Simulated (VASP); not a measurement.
A run of VASP 6.6.1 is set up as follows.

INCAR

```
ALGO = Normal
EDIFF = 1E-8
ENCUT = 520
GGA = PS
IBRION = 8
ISIF = 2
ISMEAR = 1
LASPH = True
LCHARG = False
LREAL = False
LWAVE = False
NBANDS = 18
NELM = 100
NSW = 1
PREC = Accurate
SIGMA = 0.15
```

File KPOINTS:

```
k-points
0
Gamma
  7 7 5
```

POSCAR

```
TePdSe
1.0
    3.9274420000      0.0000000000      0.0000000000
   -1.9637210000      3.4012650000      0.0000000000
    0.0000000000      0.0000000000      5.0288940000
Te Pd Se
1 1 1
Direct
    0.0000000000      0.0000000000      0.7305490000
    0.3333333333      0.6666666667      0.0089110000
    0.6666666667      0.3333333333      0.2605410000
```

Potentials or basis: VASP PAW PBE potentials, release 64 (Te, Pd, Se).

The run is started by

```console
$ cat potpaw_PBE.64/Te/POTCAR potpaw_PBE.64/Pd/POTCAR potpaw_PBE.64/Se/POTCAR > POTCAR
$ mpirun -np 1 vasp_std > vasp.out
```

Question: Estimate the highest phonon frequency at Γ, LO-TO splitting left out.

Answer: 191 cm⁻¹.

Phonon frequencies in cm⁻¹ (negative: imaginary):
```tsv
q point	frequencies
(0.000, 0.000, 0.000)	0 0 0 79 79 131 190 191 191
```

Caveat: the atoms weren't relaxed first, which shifts response properties. The run has no spin-orbit coupling, so splittings on Te are missing.

Run time: the PBEsol phonon run behind this needed 6.6 min of wall time on one MPI rank of Intel Xeon 6975P-C (Granite Rapids). The host was shared, so the time is rough.
